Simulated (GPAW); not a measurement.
The system is Ni.

```
CELL_PARAMETERS angstrom
-1.38372 1.38372 1.38372
1.38372 -1.38372 1.38372
1.38372 1.38372 -1.38372
ATOMIC_POSITIONS crystal
Ni 0.00000 0.00000 0.00000
```

This isn't the form of Ni at room conditions, which is fcc.

| Quantity | Value |
| --- | --- |
| Program | GPAW 26.7.0 |
| Task | relaxation of cell and atoms |
| Functional | PBEsol |
| Dispersion | D3(BJ)+ATM |
| Potentials or basis | PAW data sets generated in the run's folder for this functional |
| Cutoff | 600 eV |
| Basis | pw |
| k mesh | 13 × 13 × 13 |
| Occupations | fermi-dirac, width 0.05 eV |
| Spin | collinear spin, ferromagnetic start |
| Starting moments | [1.0] μB |

At the start: pressure -4.3 GPa; volume 10.60 Å³/atom.

Problem. How do energy, volume and symmetry change on relaxing?

Solution. Over 3 steps the energy falls by 2.7 meV/atom and the volume is 10.39 Å³/atom (-1.9 %); space group Im-3m (No. 229, to 0.05 Å); moment 0.57 μB per cell.

Step by step:
```
step  energy change (eV)  largest force (eV/Å)  pressure (GPa)  volume (Å³)
   1              0.0000                0.0000           -4.30        10.60
   2             -0.0023                0.0000           -1.61        10.47
   3             -0.0027                0.0000            0.04        10.39
```

Final structure:
```
Ni
1.0
    -1.37484    1.37484    1.37484
     1.37484   -1.37484    1.37484
     1.37484    1.37484   -1.37484
Ni
1
Direct
  0.00000 0.00000 0.00000
```

Caveat: each step starts from the last one's moments, so a moment once lost doesn't come back; the stock nickel data set gives pressures a few GPa off other programs; the real-space grid changes only in steps as the cell moves; pairwise dispersion overbinds metals, which lowers pressure and volume.

The GPAW run behind this needed 1.9 min (wall time) on one thread of Intel Xeon Platinum 8175M (Skylake/Cascade Lake). The host was shared with other jobs, which can slow a run.
